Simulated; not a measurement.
# What strain does to CsI (Fm-3m)

A 2-atom cell of CsI (Fm-3m) from a materials database, relaxed with r2SCAN in a plane-wave code. Space group Fm-3m (No. 225), cubic; a = 7.786 Å in the conventional setting, 58.99 Å³ an atom. Cs is surrounded by 6 I at 3.89 Å; I is surrounded by 6 Cs at 3.89 Å.

The axes x, y and z are those of this cell:
```
CELL_PARAMETERS angstrom
0.00000 3.89277 3.89277
3.89277 0.00000 3.89277
3.89277 3.89277 0.00000
ATOMIC_POSITIONS crystal
Cs 0.00000 0.00000 0.00000
I 0.50000 0.50000 0.50000
```

Unstrained: PBE gives a direct gap of 3.926 eV at Γ. The r2SCAN gap is direct at Γ: 4.478 eV. HSE06 gives a direct gap of 4.887 eV at Γ. Meshes: PBE 6×6×6, r2SCAN 6×6×6, HSE06 4×4×4. Strains are changes of length per length. After each strain the atoms were relaxed again with r2SCAN in this cell and within any symmetry left, so distortions that break it or need a larger cell weren't tested; points keep the names that they have in the unstrained zone. The values are computed, spin-unpolarised, and not measurements.

Changes of the least gap in eV (an overlap counts as a negative gap):
```csv
strain,volume change (%),space group,PBE,r2SCAN,HSE06,"energy rise, r2SCAN (meV/atom)"
uniaxial +3.95 % along z,+4.0,I4/mmm,-0.096,-0.100,-0.102,5.6
uniaxial +5.93 % along y,+5.9,I4/mmm,-0.140,-0.147,-0.150,11.5
```

Uniaxial +3.95 % along z, other directions held. HSE06: the gap goes from 4.887 to 4.785 eV (-0.102 eV); with r2SCAN the top three valence levels at Γ, degenerate before, become 2+1 from the top over 38 meV. Stress change with r2SCAN, compression positive: xx -0.09, yy -0.09, zz -0.71 GPa.

Uniaxial +5.93 % along y, other directions held. HSE06: the gap goes from 4.887 to 4.737 eV (-0.150 eV); with r2SCAN the top three valence levels at Γ, degenerate before, become 2+1 from the top over 49 meV. Stress change with r2SCAN, compression positive: xx -0.13, yy -0.92, zz -0.13 GPa.

Spin-orbit coupling is left out, which matters wherever the heavy atoms make up the band edges.

The meshes of the hybrids are coarse, so their gaps aren't converged to the digits shown.

The splittings at Γ are without spin-orbit coupling, which is tenths of an eV in such compounds, regroups them and changes the shifts of the gap.

Wall-clock times with 2 atoms in the input: PBE single point (3 runs), 0.77 to 2.3 s each; r2SCAN single point (3 runs), 1.9 to 6 s each; HSE06 single point (3 runs), 24 to 57 s each. They ran on 4 threads of Arm Neoverse N1 or Arm Neoverse V2. Launch command of the longest: `dft run input.yaml --threads 4 --pin off --max-ram 3686MiB --backend cpu --events-out ev --progress --plain --runs-dir out`. This isn't a like-for-like benchmark. The hosts were shared with other jobs. The program was a development build.
